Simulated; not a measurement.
# Tl2S (Carlinite): a single-point run

Aim: a sound single-point run of Tl2S (Carlinite). The structure is shown as the input types it.

A COD entry behind a cell of this session may itself be a prediction, so a difference from it is no test against experiment.

Program: an electronic-structure code. Level of theory: Kohn-Sham DFT, with the functional, basis and potentials that each input names (as first typed). These are calculated values, not measurements.

2 further runs of the same task are left out: 2 that didn't finish.

**1. The structure to begin with**

Symmetry: P-3m1, No. 164, trigonal system. Conventional cell: a = 4.050 Å, b = 4.050 Å, c = 6.063 Å, α = 90.00°, β = 90.00°, γ = 120.00°. Around Tl (site symmetry 3m) lie 3 S at 2.87 Å. S (site symmetry -3m) is surrounded by 6 Tl at 2.87 Å.

Coordinates:

```cif
data_structure
_symmetry_space_group_name_H-M 'P 1'
_symmetry_Int_Tables_number 1
_cell_length_a 4.0500
_cell_length_b 4.0500
_cell_length_c 6.0633
_cell_angle_alpha 90.000
_cell_angle_beta 90.000
_cell_angle_gamma 120.000
_cell_volume 86.13
loop_
_atom_site_label
_atom_site_type_symbol
_atom_site_fract_x
_atom_site_fract_y
_atom_site_fract_z
_atom_site_occupancy
Tl1 Tl 0.33333 0.66667 0.72580 1
Tl2 Tl 0.66667 0.33333 0.27420 1
S1 S 0.00000 0.00000 0.00000 1
```

**2. The run**

Contents of input.yaml:

```yaml
crystal:
  lattice:
    - [4.05, 0.0, 0.0]
    - [-2.025, 3.5074028853, 0.0]
    - [0.0, 0.0, 6.0633333333]
  atoms:
    - { symbol: Tl, position: [0.3333333333, 0.6666666667, 0.7258] }
    - { symbol: Tl, position: [0.6666666667, 0.3333333333, 0.2742] }
    - { symbol: S, position: [0.0, 0.0, 0.0] }
kpoints:
  mp_grid: { grid: [7, 7, 4] }
scf:
  occupations: { method: fermi_dirac, width: 0.03 }
  max_iter: 75
hamiltonian:
  xc: pbe
  pseudopotentials: { kind: paw }
  hubbard: { sites: [{ species: Tl, l: p, u_eff: 40.0 }] }
output:
  forces: true
  stress: true
  eigenvalues: true
  efg: { contact_densities: true }
  populations: true
```

The run is started by

```bash
dft run input.yaml --threads 1 --pin off --max-ram 3072MiB --backend cpu --events-out ev --progress --plain --runs-dir out
```

What happens when this is run?

This run ends as converged, with warnings (gradients without spin orbit). It gives a pressure of 42 GPa, which is large; a structure far from rest gives such values too, whatever the setting.

In the input, hamiltonian.hubbard.sites is [{species: Tl, l: p, u_eff: 40.0}]. The Hubbard parameter is far from any physical value.

Run again and compare: delete hamiltonian.hubbard.sites.

Cost: of two timed runs behind this (inputs of 3 atoms), the shorter needed 3.4 s of wall time and the longer 5.4 s, on one thread of Intel Xeon Platinum 8488C (Sapphire Rapids). The hosts were shared, so the times are rough. The program was a development build.
